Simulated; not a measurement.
Theory: DFT PBE, scalar-relativistic, plane waves, PAW. All cells share a 420 eV cutoff and Γ-centred k meshes spaced at most about 0.3 Å⁻¹ (2π included). No spin polarisation.

Each guess is relaxed in cell and atoms at zero pressure, on a coarse mesh first where it starts far from rest and then on a converged one. The steps can't lower the symmetry of the start, but it can rise. Energies are static (0 K, no zero-point motion).

This guess for BaMgF4 isn't its lowest structure:

```cif
data_structure
_symmetry_space_group_name_H-M 'P 1'
_symmetry_Int_Tables_number 1
_cell_length_a 3.6312
_cell_length_b 3.6312
_cell_length_c 7.1915
_cell_angle_alpha 90.000
_cell_angle_beta 90.000
_cell_angle_gamma 120.000
_cell_volume 82.12
loop_
_atom_site_label
_atom_site_type_symbol
_atom_site_fract_x
_atom_site_fract_y
_atom_site_fract_z
_atom_site_occupancy
Ba1 Ba 0.00000 0.00000 0.50000 1
Mg1 Mg 0.00000 0.00000 0.00000 1
F1 F 0.33333 0.66667 0.75316 1
F2 F 0.33333 0.66667 0.24684 1
F3 F 0.66667 0.33333 0.75316 1
F4 F 0.66667 0.33333 0.24684 1
```

Question: What does it relax into?

Answer: P6/mmm at 13.7 Å³/atom → P6/mmm at 13.8 Å³/atom. Conventional cell: a = 3.954 Å, c = 6.107 Å. Ba is surrounded by 12 F at 2.83 Å and 2 Mg at 3.05 Å; Mg has 12 F at 2.67 Å and 2 Ba at 3.05 Å; F has 3 F at 2.28 Å, 3 Mg at 2.67 Å, 1 F at 2.75 Å and 3 Ba at 2.83 Å.

Space group P6/mmm (No. 191). a = 3.954 Å, b = 3.954 Å, c = 6.107 Å, α = 90.00°, β = 90.00°, γ = 120.00°
```
atom  site  symmetry       x       y       z
  Ba    1b     6/mmm  0.0000  0.0000  0.5000
  Mg    1a     6/mmm  0.0000  0.0000  0.0000
   F    4h       3m.  0.3333  0.6667  0.7748
```

Question: How far does this end lie above the lowest form of BaMgF4 relaxed in the same way, and what is that form?

Answer: It lies 1.03 eV/atom above the lowest of the 6 forms computed, a structure that the Crystallography Open Database (COD) lists. Space group Cmc2_1 (No. 36), orthorhombic, a = 4.145 Å, b = 14.909 Å, c = 5.916 Å. Around Ba lie 8 F at 2.63–2.89 Å, 1 F at 3.10 Å, 2 F at 3.46–3.48 Å and 2 Mg at 3.55 Å; around Mg lie 6 F at 1.97–2.08 Å and 2 Ba at 3.55 Å; around F on its first site lie 1 Mg at 2.02 Å, 2 F at 2.62–2.76 Å and 3 Ba at 2.65–2.69 Å; around F on its second site lie 1 Mg at 1.97 Å, 2 Ba at 2.63 Å, 7 F at 2.76–3.13 Å and 1 Ba at 3.10 Å; 2 more sites not described. That form has 15.2 Å³/atom and a gap of 6.85 eV on its mesh; the guess's end has 2.56 eV. Counting F atoms around Ba and Mg (those within 1.25 times the shortest such distance or 1.15 times the sum of covalent radii; the shortest distance is added where it is long for a bond), the guess's end has Ba 12, Mg 12 from 2.7 Å and the lowest form has Ba 9, Mg 6.

Kohn–Sham gaps at this level usually fall short of measured ones. Some structure types and database cells were kept out of the candidates from the start, so a known form may be missing.
